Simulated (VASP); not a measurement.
HfCo:

```xyz
4
Lattice="1.5830 -4.6988 0.0000 1.5830 4.6988 0.0000 0.0000 0.0000 4.1800" Properties=species:S:1:pos:R:3 pbc="T T T"
Hf    1.5830    3.3783    1.0450
Hf    1.5830   -3.3783    3.1350
Co    1.5830    0.7972    1.0450
Co    1.5830   -0.7972    3.1350
```

The cell comes from a database or a generator and needn't be the stable form of this composition.

Base run:

```yaml
Program: VASP 6.6.1
Functional: LDA
Potentials_or_basis: VASP PAW LDA potentials, release 64 (Hf_pv, Co)
Cutoff: 520 eV
k_mesh: 7 × 7 × 5
Occupations: fermi-dirac, width 0.05 eV
Spin: collinear spin, antiferromagnetic start
Starting_moments: "[0.0, 0.0, 2.0, -2.0] μB"
Hubbard_terms: Co d U = 2 eV, Hf d U = 2 eV
```

Its results: band gap on the k mesh none (metal or under the smearing width); pressure -5.4 GPa; net moment 0.00 μB per cell; site moments Hf -0.03, +0.03; Co -0.34, +0.34 μB; largest force 0.123 eV/Å.

**Question.** The run is repeated on the same cell with these changes: hubbard terms from Co d U = 2 eV, Hf d U = 2 eV to Co d U = 5 eV, Hf d U = 5 eV. What comes out?

**Answer.** Band gap on the k mesh none (metal or under the smearing width); pressure 7.0 GPa; net moment 0.00 μB per cell; site moments Hf +0.06, -0.06; Co +1.21, -1.21 μB; largest force 0.081 eV/Å.

Caveats: the U is typed as a test and isn't derived for this compound.

Run times: of two timed runs behind this (LDA+U single point; inputs of 4 atoms), the shorter needed 3.6 min of wall time and the longer 3.9 min, on one MPI rank of AMD EPYC 9R45 (Zen 5). Launch command: `mpirun -np 1 vasp_std > vasp.out`. The hosts were shared, so the times are rough.
